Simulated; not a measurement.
La3NbO7: field gradients at two levels of theory

Cell: a Materials Project structure (computed, not necessarily an observed phase), taken as it stands.

```cif
data_La3NbO7
_symmetry_space_group_name_H-M 'Cmcm'
_symmetry_Int_Tables_number 63
_cell_length_a 11.1791
_cell_length_b 7.5790
_cell_length_c 7.8134
_cell_angle_alpha 90.000
_cell_angle_beta 90.000
_cell_angle_gamma 90.000
loop_
_atom_site_label
_atom_site_type_symbol
_atom_site_symmetry_multiplicity
_atom_site_Wyckoff_symbol
_atom_site_fract_x
_atom_site_fract_y
_atom_site_fract_z
La1 La 8 g 0.7267 0.2020 0.7500
La3 La 4 a 0.0000 0.0000 0.5000
Nb Nb 4 b 0.5000 0.0000 0.0000
O9 O 4 c 0.5000 0.0665 0.7500
O11 O 8 g 0.8699 0.9754 0.7500
O15 O 16 h 0.6254 0.8128 0.9662
```

One atom of each set is listed; the run and its k-mesh use a cell of 22 atoms with edges of 6.75, 6.75, 7.81 Å.

First run. Computed with an electronic-structure code: DFT, PBE, plane waves and PAW, scalar-relativistic, 420 eV cutoff, Γ-centred 4×4×3 k-points, Fermi–Dirac smearing 0.02 eV.

```
site  V_zz (10²¹ V/m²)     η
 La1             19.11  0.83
 La3            -19.46  0.89
  Nb              4.77  0.55
  O9             -2.08  0.12
 O11             -1.24  0.86
 O15              1.13  0.96
```

Second run. The same atoms and settings, except that the functional is r2SCAN and the cutoff is 500 eV.

**Question.** What does the second run give?

**Answer.** 

| site | V_zz | η | change of V_zz |
| --- | --- | --- | --- |
| La1 | 19.71 | 0.82 | +0.60 |
| La3 | -19.93 | 0.88 | -0.47 |
| Nb | 4.86 | 0.60 | +0.09 |
| O9 | -2.09 | 0.08 | -0.01 |
| O11 | -1.29 | 0.92 | -0.05 |
| O15 | 1.18 | 0.81 | +0.05 |

The largest change of V_zz is on La1, from 19.11 to 19.71. In per cent, |V_zz| changes by +2 to +3 on La, +2 on Nb, 0 to +5 on O (all sites that start above 0.5). On O9 V_xx and V_yy change places (or their axes turn by over 50°), so the two values of η hide a larger change.

Without spin–orbit coupling (the program notes it for La and Nb) the gradients can shift by some per cent, and by up to a factor of two, as the program warns.
For the first run: The largest force is 0.3 eV/Å, so the atoms aren't at the calculated equilibrium and relaxing them would move these values.
For the second run: The largest force is 0.5 eV/Å, so the atoms aren't at the calculated equilibrium and relaxing them would move these values.

Of two timed runs behind this (inputs of 22 atoms), the shorter took 68 s of wall time and the longer 2.1 min, on one thread of Arm Neoverse V1. Launch command: `dft run input.yaml --threads 1 --pin off --max-ram 2560MiB --backend cpu --events-out ev --progress --plain --runs-dir out`. The hosts were shared, and the program was a development build.
